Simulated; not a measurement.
The system is EuZn2Sb2.

```
CELL_PARAMETERS angstrom
4.51087 0.00000 0.00000
-2.25543 3.90652 0.00000
0.00000 0.00000 7.52255
ATOMIC_POSITIONS crystal
Eu 0.00000 0.00000 0.00000
Sb 0.33333 0.66667 0.26743
Sb 0.66667 0.33333 0.73257
Zn 0.33333 0.66667 0.63850
Zn 0.66667 0.33333 0.36150
```

The cell is a database's computed one.

Base run:

- Program: an electronic-structure code
- Functional: PBE
- Potentials or basis: built-in PAW
- Cutoff: 420 eV (not typed: the program's choice for these potentials)
- k mesh: 6 × 6 × 3
- Occupations: fermi-dirac, width 0.05 eV
- Spin: collinear spin, ferromagnetic start
- Starting moments: [8.8, 0.0, 0.0, 0.0, 0.0] μB
- Fixed moment: 8.8 μB

Its results: pressure 1.6 GPa; site moments Eu +7.05; Sb +0.16; Zn +0.11 μB; largest force 0.169 eV/Å.

Q: The run is repeated on the same cell with these changes: fixed moment from 8.8 μB to 14 μB; moments at the start from [8.8, 0.0, 0.0, 0.0, 0.0] to [14.0, 0.0, 0.0, 0.0, 0.0]. What comes out?

A: Pressure 11.2 GPa; site moments Eu +7.51; Sb +0.69; Zn +0.45 μB; largest force 0.489 eV/Å.

Caveats: the total moment is fixed, so each spin has its own Fermi level; a cell with one magnetic atom can't hold antiferromagnetic order, which such compounds often take; the thresholds are loose for stress.

Of two timed runs behind this (PBE single point; inputs of 5 atoms), the shorter took 11 s of wall time and the longer 12 s, on 2 threads of Arm Neoverse V2. Launch command: `dft run input.yaml --threads 2 --pin off --max-ram 5632MiB --backend cpu --events-out ev --progress --plain --runs-dir out`. The hosts were shared with other jobs. The program was a development build.
